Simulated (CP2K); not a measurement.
**MnRh under changes of volume**

One of the cells (14.103 Å³/atom); the others are scaled copies at fixed shape and fractional positions:

```
Rh Mn
1.0
     3.04400    0.00000    0.00000
     0.00000    3.04400    0.00000
     0.00000    0.00000    3.04400
Rh Mn
1 1
Cartesian
  1.5220 1.5220 1.5220
  0.0000 0.0000 0.0000
```

* Program: CP2K 2026.2
* Functional: PBEsol
* Potentials or basis: POTENTIAL_UZH Rh GTH-PBE-q17; GTH_POTENTIALS Mn GTH-PBE-q15; TZVP-MOLOPT-PBE-GTH, TZVP-MOLOPT-SR-GTH basis
* Density cutoff: 6803 eV
* k mesh: 9 × 9 × 9
* Occupations: fermi-dirac, width 0.05 eV
* Spin: collinear spin, ferromagnetic start
* Starting moments: [0.6, 4.0] μB

```tsv
volume (Å³/atom)	energy over the lowest point (meV/atom)	pressure (GPa)	moment (μB per cell)
13.257	?	?	?
13.539	0.00	-1.2	4.06
13.821	5.80	-5.2	4.08
14.103	18.20	-8.7	4.09
14.385	36.45	-11.8	4.09
14.667	59.85	-14.5	4.10
14.949	87.78	-16.9	4.10
```

Task: What does the run at 13.257 Å³/atom give?

Result: Energy over the lowest point 1.47 meV/atom; pressure 3.2 GPa; moment 4.04 μB per cell.

Worked out: A Birch-Murnaghan fit of order 3 (a polynomial in V^(-2/3)) to the other rows has its minimum at 13.46 Å³/atom, just outside them, with B0 = V·E''(V) = 210 GPa and B' = 5.0. It gives 1.70 meV/atom at 13.257 Å³/atom, against the run's 1.47, and -dE/dV = 3.3 GPa, against 3.2. A parabola through the other rows of the moment, of slope 0.0707 μB per Å³/atom there, extrapolates to 4.04 μB, against the run's 4.04.

Energies are extrapolated to zero smearing.

Caveats: the potentials were made for another functional, which shifts forces and pressure; the basis of atomic orbitals isn't converged, which shifts pressures, moduli and gaps.

Timing: 7 timed runs behind this (PBEsol single point; inputs of 2 atoms) took 2.8 to 7 min of wall time each (median 3.6 min), on one thread of Arm Neoverse V1. Launch command: `OMP_NUM_THREADS=1 cp2k.psmp -i mnrh_eos.inp -o mnrh_eos.out`. The hosts were shared with other jobs.
